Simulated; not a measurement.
SrCoO₃ (Pm-3m)

Level of theory: DFT PBE, scalar-relativistic, plane waves, PAW.

Settings: cutoff 420 eV, Γ-centred mesh 10×10×10 on the computed 5-atom cell, Gaussian smearing of 0.10 eV; collinear spin from starting moments 0 1.96 0.19 0.19 0.19 μB.

The structure is relaxed at this level of theory with its symmetry kept. Whether it is the stable form of this composition wasn't checked.

```xyz
5
Lattice="3.8289 0.0000 0.0000 0.0000 3.8289 0.0000 0.0000 0.0000 3.8289" Properties=species:S:1:pos:R:3 pbc="T T T"
Sr    0.0000    0.0000    0.0000
Co    1.9144    1.9144    1.9144
O     1.9144    1.9144    0.0000
O     0.0000    1.9144    1.9144
O     1.9144    0.0000    1.9144
```

**Question.** Formation energy from the elements' standard states (uncorrected)?

**Answer.** -1.694 eV/atom.

**Question.** Density of states at the Fermi level?

**Answer.** 3.11 states/eV per cell.

**Question.** Löwdin character within 0.5 eV of the Fermi level?

**Answer.** Co 3d 57 %, O 2p 39 %.

**Question.** Bulk modulus?

**Answer.** 153 GPa.

**Question.** Its pressure derivative?

**Answer.** 4.7.

**Question.** Bader charges (e)?

**Answer.** Sr (1 in the cell) 1.60, Co (1 in the cell) 1.56, O (3 in the cell) -1.05.

**Question.** Total moment?

**Answer.** 2.49 μB per cell.

**Question.** Site moments (μB; atoms counted from 1 over the whole cell)?

**Answer.** Co (atom 2) 1.78, O (atom 3) 0.17, O (atom 4) 0.17, O (atom 5) 0.17.

Only this magnetic start was tried.

Symmetry holds off the tilts and polar distortions that many cubic perovskites undergo.

Cost: 9 runs of about 1.9 core-minutes in all, on Intel Xeon 6975P-C (Granite Rapids) (shared hosts).